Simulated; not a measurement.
SrN$_{2}$, DFT, PBEsol, all-electron LAPW, scalar-relativistic, run on 1 thread of Arm Neoverse V1 on a shared host.

The geometry is COD entry 1534678, unchecked; take it as a test cell. The listed cell was then made from it by scaling, straining or moving an atom.

Command: `dft run input.yaml --threads 1 --pin off --max-ram 4096MiB --backend cpu --events-out ev --progress --plain --runs-dir out`

```yaml
crystal:
  lattice:
    - [-1.8801907612, 1.8801907612, 3.0988447956]
    - [1.8801907612, -1.8801907612, 3.0988447956]
    - [1.8801907612, 1.8801907612, -3.0988447956]
  atoms:
    - { symbol: Sr, position: [0.0, 0.0, 0.0] }
    - { symbol: "N", position: [0.4024, 0.4024, 0.0] }
    - { symbol: "N", position: [0.5976, 0.5976, 0.0] }
kpoints:
  mp_grid: { grid: [11, 11, 11] }
  band_path:
    path:
      - [0.0, 0.0, 0.0]
      - [0.0, 0.0, 0.5]
      - [0.25, 0.25, 0.25]
      - [0.0, 0.5, 0.0]
      - [0.0, 0.0, 0.0]
      - [0.5, 0.5, -0.5]
      - [0.3420331288, 0.6579668712, -0.3420331288]
      - [-0.3420331288, 0.3420331288, 0.3420331288]
      - [0.0, 0.0, 0.0]
    npoints: 5
scf:
  occupations: { method: fermi_dirac, width: 0.01 }
hamiltonian:
  xc: pbesol
  pseudopotentials: { kind: all_electron, lapw: { basis_error: 0.0005 } }
output:
  forces: true
  stress: true
  eigenvalues: true
```

Task: How large is the problem that the program sets up?

Result: 126 irreducible k-points, 2551 plane waves at Γ, 26 bands.

Task: About how long does it take, and how much memory does it use?

Result: 3.6 min of wall time for 7 SCF iterations, with a peak of 1.6 GiB. Times on shared machines scatter by tens of per cent.
